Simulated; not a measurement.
Here is a calculation.

The input input.yaml:

```yaml
crystal:
  lattice:
    - [7.298, 0.0, 0.0]
    - [-3.649, 6.3202533968, 0.0]
    - [0.0, 0.0, 3.899]
  atoms:
    - { symbol: W, position: [0.0, 0.5, 0.0] }
    - { symbol: W, position: [0.5, 0.5, 0.0] }
    - { symbol: W, position: [0.5, 0.0, 0.0] }
    - { symbol: O, position: [0.424, 0.212, 0.0] }
    - { symbol: O, position: [0.212, 0.788, 0.0] }
    - { symbol: O, position: [0.788, 0.576, 0.0] }
    - { symbol: O, position: [0.576, 0.788, 0.0] }
    - { symbol: O, position: [0.788, 0.212, 0.0] }
    - { symbol: O, position: [0.212, 0.424, 0.0] }
    - { symbol: O, position: [0.0, 0.5, 0.5] }
    - { symbol: O, position: [0.5, 0.5, 0.5] }
    - { symbol: O, position: [0.5, 0.0, 0.5] }
hamiltonian:
  xc: pbesol
  pseudopotentials: { kind: paw }
  hubbard: { sites: [{ species: W, l: d, u_eff: 4.0 }] }
kpoints:
  mp_grid: { grid: [3, 3, 5] }
scf:
  occupations: { method: fermi_dirac, width: 0.05 }
output:
  forces: true
  stress: true
  eigenvalues: true
  write_density: true
  write_potential: true
  elf: true
  volumetric_format: npy
relax:
  f_tol: 0.01
  max_steps: 40
  cell: { stress_tol: 0.05 }
```

Potentials or basis: built-in PAW.

Launch:

```console
$ dft run input.yaml --threads 4 --pin off --max-ram 11264MiB --backend cpu --events-out ev --progress --plain --runs-dir out
```

Problem. Estimate the relaxed volume.

Solution. 14.98 Å³/atom.

Problem. What does it give for the relaxed cell?

Solution. a = 7.391 Å, b = 7.391 Å, c = 3.801 Å, α = 90.00°, β = 90.00°, γ = 120.00°.

Problem. What does it give for the space group after relaxing (to 0.05 Å)?

Solution. P6/mmm (No. 191).

Eigenvalues of the final occupation matrices:
```csv
site,spin,trace,eigenvalues
site 1,1,1.80,0.34 0.34 0.34 0.39 0.39
site 2,1,1.80,0.34 0.34 0.34 0.39 0.39
site 3,1,1.80,0.34 0.34 0.34 0.39 0.39
```

Caveat: odd divisions of the mesh miss points on the zone boundary, where band edges often lie, so the gap on the mesh can be too wide; the pressure holds a Pulay correction of +0.6 GPa for the finite cutoff; spin-orbit coupling is left out, which moves the levels of the heavy elements; the PAW data sets come from PBE, with cores solved anew for the run's functional, which leaves a small shift of forces and pressure.

Time and hardware: a run of the PBEsol+U cell relaxation behind this (12 atoms in its input) took 18 s on 4 threads of Arm Neoverse V1, with a peak memory of 0.62 GiB. The host was shared, so the time is rough. The program was a development build.
